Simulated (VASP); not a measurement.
## ScTe: atomic charges with AM05

The system is ScTe.

```
Te Sc
1.0
     4.12200    0.00000    0.00000
    -2.06100    3.56976    0.00000
     0.00000    0.00000    6.73500
Te Sc
2 2
Direct
  0.66667 0.33333 0.75000
  0.33333 0.66667 0.25000
  0.00000 0.00000 0.50000
  0.00000 0.00000 0.00000
```

* Program: VASP 6.6.1
* Task: atomic charges
* Functional: AM05
* Potentials or basis: VASP PAW PBE potentials, release 54 (Te, Sc_sv)
* Cutoff: 520 eV
* k mesh: 6 × 6 × 3
* Occupations: gaussian, width 0.1 eV
* Spin: non-collinear spin, antiferromagnetic start
* Starting moments: [[0.289, 0.289, 0.289], [-0.289, -0.289, -0.289], [0.0, 0.0, 0.0], [0.0, 0.0, 0.0]] μB
* Further INCAR settings: ALGO = Normal; EDIFF = 1e-06

* Pressure: 0.1 GPa
* Band gap on the k mesh: none (metal or under the smearing width)
* Net moment: 0.00 μB per cell
* Valence electrons inside the program's atomic spheres: Te 3.51; Sc 9.45

Stress tensor (GPa, compression positive):
```
-0.07  0.00  0.00
 0.00 -0.07  0.00
 0.00  0.00  0.49
```

Levels at points of the mesh, in eV from the Fermi level:
| k point | band 30 | band 31 | band 32 | band 33 | band 34 | band 35 | band 36 | band 37 | band 38 | band 39 |
| --- | --- | --- | --- | --- | --- | --- | --- | --- | --- | --- |
| (0.00, 0.00, 0.00) | -1.54 | -1.54 | -1.54 | -1.05 | -1.05 | -0.05 | -0.05 | -0.05 | -0.05 | 0.10 |
| (0.50, 0.00, 0.00) | -3.60 | -3.18 | -3.18 | -1.37 | -1.37 | 0.50 | 0.50 | 1.16 | 1.16 | 1.23 |
| (0.00, 0.50, 0.00) | -3.60 | -3.18 | -3.18 | -1.37 | -1.37 | 0.50 | 0.50 | 1.16 | 1.16 | 1.23 |
| (0.50, 0.50, 0.00) | -3.60 | -3.18 | -3.18 | -1.37 | -1.37 | 0.50 | 0.50 | 1.16 | 1.17 | 1.23 |

Moments on the atoms (μB; x, y, z):
```
Te  0.00 0.00 0.00
Te  0.00 0.00 0.00
Sc  0.00 0.00 0.00
Sc  0.00 0.00 0.00
```

It took 8.9 min on 1 thread of AMD EPYC 9R45 96-Core Processor (Zen 5), on a shared host, peak memory 0.8 GiB.

Caveat: the PAW data sets were made with another functional, which shifts forces and pressure a little. The run has no spin-orbit coupling, so splittings on Te are missing.
